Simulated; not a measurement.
# SiO2 (Imma): further runs, part 2 of 2

### 3 Relaxation of cell and atoms, RPBE+D3(BJ)

input.yaml

```yaml
crystal:
  lattice:
    - [-2.62333646, 4.776753505, 4.441674725]
    - [2.62333646, -4.776753505, 4.441674725]
    - [2.62333646, 4.776753505, -4.441674725]
  atoms:
    - { symbol: Si, position: [0.26034098, 0.84494489, 0.41539609] }
    - { symbol: Si, position: [0.0704512, 0.15505511, 0.91539609] }
    - { symbol: Si, position: [0.73965902, 0.15505511, 0.58460391] }
    - { symbol: Si, position: [0.9295488, 0.84494489, 0.08460391] }
    - { symbol: O, position: [0.5, 0.0, 0.5] }
    - { symbol: O, position: [0.0, 0.0, 0.0] }
    - { symbol: O, position: [0.79317541, 0.0, 0.29317541] }
    - { symbol: O, position: [0.20682459, 0.5, 0.20682459] }
    - { symbol: O, position: [0.20682459, 0.0, 0.70682459] }
    - { symbol: O, position: [0.79317541, 0.5, 0.79317541] }
    - { symbol: O, position: [0.86931113, 0.11931113, 0.75] }
    - { symbol: O, position: [0.13068887, 0.88068887, 0.25] }
hamiltonian:
  xc: rpbe
  pseudopotentials: { kind: paw }
  dispersion: d3bj
kpoints:
  mp_grid: { grid: [6, 6, 6] }
scf:
  occupations: { method: fermi_dirac, width: 0.05 }
output:
  forces: true
  stress: true
  eigenvalues: true
relax:
  f_tol: 0.01
  max_steps: 40
  cell: { stress_tol: 0.05 }
```

Potentials or basis: built-in PAW.

Run with:

```sh
$ dft run input.yaml --threads 4 --pin off --max-ram 11264MiB --backend cpu --events-out ev --progress --plain --runs-dir out
```

Standard output:

```text
Warning: RAYON_NUM_THREADS=4 ignored (pool sized by the plan → 4); use --threads N
Engine: dft, aarch64-unknown-linux-gnu
Pseudopotentials: kind: paw
Pseudopotential: Si, paw, valence charge 4, recommended cutoff 420 eV (normal), Si.paw
Pseudopotential: O, paw, valence charge 6, recommended cutoff 420 eV (normal), O.paw
Functional definition: RPBE
  parameter kappa = 0.804
  parameter beta = 0.06672455060314922
  exchange = rpbe_x(kappa = kappa, mu = beta*pi^2/3)
  correlation = pbe_c(beta = beta)
Crystal: 12 atoms, lattice volume = 222.635 Å³
Basis set: ecut = 420 eV, 4321 PW (Γ), exchange–correlation on 96×96×96 points (8 copies of the dense FFT grid, shifted against one another)
Bands: 44, of which v1, the nominal top of the filled ones, is band 32 counted from 1 (31 counted from 0)
Symmetry: 8 space group operations
Space group: Imma (ITA 74), of the structure as read, at distance tolerance 6.1e-5 Å
[... 334 lines left out ...]
--- Relaxed structure (19 steps of the walk, 18 accepted, 3 SCFs on fresh bases) ---
  F+E_penalty+E_count = -7127.22662911 eV   max|allowed force component| = 3.142e-3 eV/Å   (the final SCF, on the basis selected at the relaxed cell)
  cell:  # Å, volume = 188.6475 Å³
    - [-2.651811794623197, 3.9246762539226014, 4.531526957348011]
    - [2.651811794623197, -3.9246762539226014, 4.531526957348011]
    - [2.651811794623197, 3.9246762539226014, -4.531526957348011]
  atoms:
    - { symbol: Si, position: [0.2808690265933197, 0.8267966467715782, 0.45407237982174153] }
    - { symbol: Si, position: [0.12727573305016338, 0.17320335322842184, 0.9540723798217415] }
    - { symbol: Si, position: [0.7191309734066801, 0.1732033532284218, 0.5459276201782584] }
    - { symbol: Si, position: [0.8727242669498366, 0.8267966467715782, 0.045927620178258445] }
    - { symbol: O, position: [0.5, -9.96731896206667e-20, 0.5] }
    - { symbol: O, position: [1.4999897547759384e-19, -9.96731896206667e-20, 2.4967216509826053e-19] }
    - { symbol: O, position: [0.7140987331841002, -5.551115123125783e-17, 0.21409873318410017] }
    - { symbol: O, position: [0.2859012668158999, 0.5, 0.2859012668158999] }
    - { symbol: O, position: [0.2859012668158999, 0.0, 0.7859012668158999] }
    - { symbol: O, position: [0.7140987331841002, 0.49999999999999994, 0.7140987331841002] }
    - { symbol: O, position: [0.946126792500698, 0.19612679250069787, 0.7500000000000001] }
    - { symbol: O, position: [0.053873207499302134, 0.8038732074993021, 0.25] }
```

It took 2.1 min on 4 threads of Arm Neoverse V2, shared host; peak memory 0.81 GiB.

What came out:

- Free energy: -7127.2266 eV
- Relaxed volume: 15.72 Å³/atom
- Relaxed cell: a = 6.555 Å, b = 6.555 Å, c = 6.555 Å, α = 132.28°, β = 106.44°, γ = 92.53°
- Space group after relaxing (to 0.05 Å): Imma (No. 74)
- Energy gained by relaxing: 14.1 meV/atom
- Ionic steps: 21
- Pressure after relaxing: 0.0 GPa
- Largest force after relaxing: 0.003 eV/Å
- Band gap on the k mesh: 5.49 eV, indirect (least direct gap 5.50 eV)

Forces on the atoms (eV/Å):
```
Si   0.000 -0.003  0.000
Si   0.000 -0.003  0.000
Si   0.000  0.003  0.000
Si   0.000  0.003  0.000
O    0.000  0.000  0.000
O    0.000  0.000  0.000
O    0.000 -0.001  0.000
O    0.000  0.001  0.000
O    0.000  0.001  0.000
O    0.000 -0.001  0.000
O    0.000  0.000  0.000
O    0.000  0.000  0.000
```

Step by step:
| step | energy change (eV) | largest force (eV/Å) | volume (Å³) |
| --- | --- | --- | --- |
| 1 | 0.0000 | 0.3858 | 222.64 |
| 2 | -0.0219 | 0.2851 | 224.14 |
| 3 | -0.0360 | 0.1161 | 225.84 |
| 4 | -0.0565 | 0.0467 | 222.36 |
| 5 | -0.0673 | 0.0337 | 220.35 |
| 6 | -0.0913 | 0.2598 | 214.28 |
| 7 | -0.1056 | 0.0997 | 212.15 |
| 8 | -0.1383 | 0.2263 | 202.04 |
| 9 | -0.1623 | 0.0129 | 197.88 |
| 10 | -0.1639 | 0.0083 | 197.43 |
| 11 | -0.1669 | 0.0602 | 196.42 |
| 12 | -0.1765 | 0.0282 | 193.05 |
| 13 | -0.1749 | 0.0233 | 193.72 |
| 14 | -0.1750 | 0.0005 | 193.72 |
| 15 | -0.1623 | 0.0009 | 193.72 |
| 16 | -0.1758 | 0.0079 | 190.09 |
| 17 | -0.1760 | 0.0004 | 190.04 |
| 18 | -0.1678 | 0.0007 | 190.04 |
| 19 | -0.1705 | 0.0052 | 189.20 |
| 20 | -0.1720 | 0.0030 | 188.65 |
| 21 | -0.1688 | 0.0031 | 188.65 |

Final structure:
```
Si O
1.0
    -2.65181    3.92468    4.53153
     2.65181   -3.92468    4.53153
     2.65181    3.92468   -4.53153
Si O
4 8
Cartesian
  2.6518 -0.3605 2.9618
  2.6518 3.5642 -2.9618
  0.0000 4.2852 1.5698
  0.0000 0.3605 7.4933
  0.0000 3.9247 0.0000
  0.0000 0.0000 0.0000
  -1.3259 3.6429 2.2658
  1.3259 0.2818 2.2658
  1.3259 4.2065 -2.2658
  1.3259 3.6429 2.2658
  0.0000 5.8870 1.7775
  2.6518 -1.9623 2.7540
```

Levels at points of the mesh, in eV from the valence-band top:
```csv
k point,band 29,band 30,band 31,band 32,band 33,band 34,band 35,band 36
"(0.00, 0.00, 0.00)",-0.77,-0.75,-0.57,-0.01,5.49,8.24,8.94,9.09
"(0.00, 0.00, -0.50)",-0.80,-0.80,-0.66,-0.66,7.92,7.92,8.81,8.81
"(0.00, -0.50, 0.00)",-1.12,-0.87,-0.68,-0.32,7.69,7.86,8.93,8.97
"(0.00, -0.50, -0.50)",-0.82,-0.54,-0.39,-0.38,6.80,7.23,8.89,9.01
"(-0.50, -0.50, -0.50)",-0.77,-0.74,-0.53,0.00,7.66,7.75,7.95,8.52
```

Caveat: the volume moved by over 15 %; the plane-wave basis is chosen anew once the cell has moved, so the energies of steps on either side of that aren't comparable; the pressure holds a Pulay correction of +0.4 GPa for the finite cutoff; the PAW data sets come from PBE, with cores solved anew for the run's functional, which leaves a small shift of forces and pressure.

### 4 Relaxation of cell and atoms, r2SCAN+rVV10

Edit input.yaml of step 3 so:

```diff
@@ -19,5 +19,5 @@
 hamiltonian:
-  xc: rpbe
+  xc: r2scan
   pseudopotentials: { kind: paw }
-  dispersion: d3bj
+  dispersion: rvv10
 kpoints:
```

Run with:

```sh
$ dft run input.yaml --threads 4 --pin off --max-ram 11264MiB --backend cpu --events-out ev --progress --plain --runs-dir out
```

Wall time 3 min (4 threads of Arm Neoverse V2, shared host); peak memory 1.8 GiB.

The run converged. Its results:

- Free energy: -7115.5765 eV
- Relaxed volume: 18.07 Å³/atom
- Relaxed cell: a = 6.944 Å, b = 6.944 Å, c = 6.944 Å, α = 135.62°, β = 97.04°, γ = 99.37°
- Space group after relaxing (to 0.05 Å): Imma (No. 74)
- Energy gained by relaxing: 0.5 meV/atom
- Ionic steps: 9
- Pressure after relaxing: 0.0 GPa
- Largest force after relaxing: 0.003 eV/Å
- Band gap on the k mesh: 6.00 eV, direct

Forces on the atoms (eV/Å):
```
Si   0.000  0.002  0.003
Si   0.000  0.002 -0.003
Si   0.000 -0.002 -0.003
Si   0.000 -0.002  0.003
O    0.000  0.000  0.000
O    0.000  0.000  0.000
O    0.000  0.001  0.000
O    0.000 -0.001  0.000
O    0.000 -0.001  0.000
O    0.000  0.001  0.000
O    0.000  0.000  0.002
O    0.000  0.000 -0.002
```

The path:
```csv
step,energy change (eV),largest force (eV/Å),volume (Å³)
1,0.0000,0.0642,222.64
2,-0.0006,0.0473,222.36
3,-0.0016,0.0184,221.70
4,-0.0031,0.0201,221.12
5,-0.0055,0.0063,219.83
6,-0.0069,0.1261,216.93
7,-0.0078,0.0581,216.90
8,-0.0081,0.0034,216.81
9,-0.0059,0.0034,216.81
```

Final structure:
```
CELL_PARAMETERS angstrom
-2.62260 4.59986 4.49303
2.62260 -4.59986 4.49303
2.62260 4.59986 -4.49303
ATOMIC_POSITIONS crystal
Si 0.26395 0.84047 0.42349
Si 0.08302 0.15953 0.92349
Si 0.73605 0.15953 0.57651
Si 0.91698 0.84047 0.07651
O 0.50000 0.00000 0.50000
O 0.00000 0.00000 0.00000
O 0.77657 0.00000 0.27657
O 0.22343 0.50000 0.22343
O 0.22343 0.00000 0.72343
O 0.77657 0.50000 0.77657
O 0.88748 0.13748 0.75000
O 0.11252 0.86252 0.25000
```

Levels at points of the mesh, in eV from the valence-band top:
```
              k point  band 30  band 31  band 32  band 33  band 34  band 35
   (0.00, 0.00, 0.00)    -0.74    -0.47     0.00     6.00     8.90     9.56
  (0.00, 0.00, -0.50)    -0.95    -0.47    -0.47     8.21     8.21     9.60
  (0.00, -0.50, 0.00)    -0.83    -0.82    -0.25     8.19     8.41     8.88
 (0.00, -0.50, -0.50)    -0.56    -0.34    -0.21     7.08     7.44     9.41
(-0.50, -0.50, -0.50)    -0.32    -0.29    -0.01     8.10     8.21     8.29
```

Caveat: the plane-wave basis is chosen anew once the cell has moved, so the energies of steps on either side of that aren't comparable; the PAW data sets come from PBE, with cores solved anew for the run's functional, which leaves a small shift of forces and pressure. A k mesh can miss the band edges.

### 5 Single point, PBE

Edit input.yaml of step 4 so:

```diff
@@ -19,5 +19,4 @@
 hamiltonian:
-  xc: r2scan
+  xc: pbe
   pseudopotentials: { kind: paw }
-  dispersion: rvv10
 kpoints:
@@ -26,2 +25,4 @@
   occupations: { method: fermi_dirac, width: 0.05 }
+basis:
+  ecutwfc: "500 eV"
 output:
@@ -30,5 +31,5 @@
   eigenvalues: true
-relax:
-  f_tol: 0.01
-  max_steps: 40
-  cell: { stress_tol: 0.05 }
+  write_density: true
+  write_potential: true
+  elf: true
+  volumetric_format: npy
```

Run with:

```sh
$ dft run input.yaml --threads 4 --pin off --max-ram 11264MiB --backend cpu --events-out ev --progress --plain --runs-dir out
```

Run time: 8.8 s. Hardware: 4 threads of Arm Neoverse V2, shared host; peak memory 0.93 GiB.

Results (log left out):

```
Free energy            : -7096.2609 eV
Pressure               : 3.4 GPa
Largest force          : 0.305 eV/Å
Band gap on the k mesh : 5.49 eV, direct
```

Forces on the atoms (eV/Å):
```
Si   0.000 -0.086 -0.045
Si   0.000 -0.086  0.045
Si   0.000  0.086  0.045
Si   0.000  0.086 -0.045
O    0.000  0.000  0.000
O    0.000  0.000  0.000
O    0.000 -0.305  0.000
O    0.000  0.305  0.000
O    0.000  0.305  0.000
O    0.000 -0.305  0.000
O    0.000  0.000 -0.254
O    0.000  0.000  0.254
```

Stress tensor (GPa, compression positive):
```
3.44 0.00 0.00
0.00 3.38 0.00
0.00 0.00 3.48
```

Levels at points of the mesh, in eV from the valence-band top:
| k point | band 30 | band 31 | band 32 | band 33 | band 34 | band 35 |
| --- | --- | --- | --- | --- | --- | --- |
| (0.00, 0.00, 0.00) | -0.71 | -0.42 | 0.00 | 5.49 | 8.53 | 8.71 |
| (0.00, 0.00, -0.50) | -0.96 | -0.39 | -0.39 | 7.69 | 7.69 | 9.00 |
| (0.00, -0.50, 0.00) | -0.83 | -0.72 | -0.20 | 7.67 | 7.82 | 8.44 |
| (0.00, -0.50, -0.50) | -0.53 | -0.30 | -0.14 | 6.53 | 6.91 | 8.64 |
| (-0.50, -0.50, -0.50) | -0.23 | -0.21 | -0.02 | 7.51 | 7.51 | 7.76 |

A k mesh can miss the band edges.

### 6 Single point, PBE

Edit input.yaml of step 5 so:

```diff
@@ -22,7 +22,5 @@
 kpoints:
-  mp_grid: { grid: [6, 6, 6] }
+  mp_grid: { grid: [8, 8, 8] }
 scf:
   occupations: { method: fermi_dirac, width: 0.05 }
-basis:
-  ecutwfc: "500 eV"
 output:
@@ -31,5 +29 @@
   eigenvalues: true
-  write_density: true
-  write_potential: true
-  elf: true
-  volumetric_format: npy
```

Potentials or basis: built-in PAW.

Run with:

```sh
$ dft run input.yaml --threads 4 --pin off --max-ram 11264MiB --backend cpu --events-out ev --progress --plain --runs-dir out
```

Standard output:

```text
Warning: RAYON_NUM_THREADS=4 ignored (pool sized by the plan → 4); use --threads N
[... 2 set-up lines as earlier in the session ...]
[... 73 lines left out ...]
  k-point 1: bands = ["-19.9850", "-19.0830", "-18.7612", "-18.5312", "-18.0250", "-17.9689", "-17.9632", "-17.9475", "-9.4476", "-8.8368", "-8.4618", "-6.2781", "-6.2463", "-6.1706", "-6.0741", "-5.6013", "-3.9463", "-3.7148", "-3.2064", "-3.0468", "-2.6598", "-2.6083", "-2.5912", "-2.5417", "-2.0547", "-1.9691", "-1.9475", "-1.6255", "-1.5649", "-1.3365", "-0.8903", "-0.6067", "5.1553", "7.9990", "8.2349", "8.4242", "8.8120", "8.9225", "9.0903", "9.3816", "9.4883"]
  k-point 2: bands = ["-19.8751", "-19.0102", "-18.9749", "-18.5590", "-18.0163", "-17.9762", "-17.9549", "-17.9491", "-9.3763", "-8.5792", "-8.4268", "-6.4754", "-6.2093", "-6.1788", "-6.0298", "-5.6026", "-3.9277", "-3.7874", "-3.2929", "-2.9690", "-2.8851", "-2.6365", "-2.5690", "-2.3896", "-2.1666", "-2.0007", "-1.9431", "-1.7328", "-1.6387", "-1.3031", "-0.8451", "-0.8274", "5.6489", "8.0008", "8.3135", "8.5999", "8.7318", "8.9660", "9.3808", "9.4186", "9.7297"]
  k-point 94: bands = ["-19.6321", "-19.5816", "-19.1190", "-17.9837", "-17.9737", "-17.9715", "-17.9665", "-17.9504", "-10.4347", "-8.2192", "-7.2618", "-7.2295", "-6.4372", "-5.9831", "-5.7854", "-5.7686", "-3.8105", "-3.6847", "-3.3907", "-3.2824", "-2.8352", "-2.6647", "-2.5480", "-2.4324", "-2.2833", "-2.2279", "-2.0882", "-1.8474", "-1.0684", "-0.7483", "-0.7200", "-0.5370", "6.9933", "6.9936", "7.2495", "7.2841", "8.3252", "8.5463", "8.6396", "9.8746", "9.8914"]
```

It took 9.5 s on 4 threads of Arm Neoverse V2, shared host; peak memory 1 GiB.

What came out:

```yaml
Free_energy: -7096.2208 eV
Pressure: 3.4 GPa
Largest_force: 0.305 eV/Å
Band_gap_on_the_k_mesh: 5.49 eV, direct
```

Forces in eV/Å, atoms in the order of the input:
```
Si   0.000 -0.086 -0.045
Si   0.000 -0.086  0.045
Si   0.000  0.086  0.045
Si   0.000  0.086 -0.045
O    0.000  0.000  0.000
O    0.000  0.000  0.000
O    0.000 -0.305  0.000
O    0.000  0.305  0.000
O    0.000  0.305  0.000
O    0.000 -0.305  0.000
O    0.000  0.000 -0.254
O    0.000  0.000  0.254
```

Stress tensor (GPa, compression positive):
```
3.43 0.00 0.00
0.00 3.37 0.00
0.00 0.00 3.47
```

Levels at points of the mesh, in eV from the valence-band top:
```csv
k point,band 28,band 29,band 30,band 31,band 32,band 33,band 34,band 35,band 36,band 37
"(0.00, 0.00, 0.00)",-1.21,-1.05,-0.71,-0.42,0.00,5.49,8.53,8.71,8.94,9.13
"(0.00, 0.00, -0.50)",-1.43,-0.96,-0.96,-0.39,-0.39,7.69,7.69,9.00,9.00,9.20
"(0.00, -0.50, 0.00)",-1.35,-0.88,-0.83,-0.72,-0.20,7.67,7.82,8.44,8.59,9.31
"(0.00, -0.50, -0.50)",-1.20,-0.55,-0.53,-0.30,-0.14,6.52,6.91,8.64,9.09,9.29
"(-0.50, -0.50, -0.50)",-1.33,-0.55,-0.23,-0.21,-0.02,7.51,7.51,7.76,7.80,8.84
```

Caveat: the pressure holds a Pulay correction of +0.4 GPa for the finite cutoff.

### 7 Overview

```tsv
task	level	cell	k mesh	cutoff (eV)	gap on the mesh (eV)	pressure (GPa)	relaxed volume (Å³/atom)	largest force (eV/Å)
relaxation of cell and atoms	PBE	relaxed	6 × 6 × 6	420	5.39	0.0	19.01	-
relaxation of cell and atoms	RPBE+D3(BJ)	relaxed	6 × 6 × 6	420	5.49	0.0	15.72	-
relaxation of cell and atoms	r2SCAN+rVV10	relaxed	6 × 6 × 6	500	6.00	0.0	18.07	-
single point	PBE	as given	6 × 6 × 6	500	5.49	3.4	-	0.30
single point	PBE	as given	8 × 8 × 8	420	5.49	3.4	-	0.30
```

Alike in all rows: potentials or basis built-in PAW; no spin polarisation; smearing fermi-dirac 0.05 eV.

Caveats: the plane-wave basis is chosen anew once the cell has moved, so the energies of steps on either side of that aren't comparable (some runs); the PAW data sets come from PBE, with cores solved anew for the run's functional, which leaves a small shift of forces and pressure (some runs); the volume moved by over 15 % (some runs).

Total energies depend on the potentials used, so only differences within one code and one set of settings carry meaning.
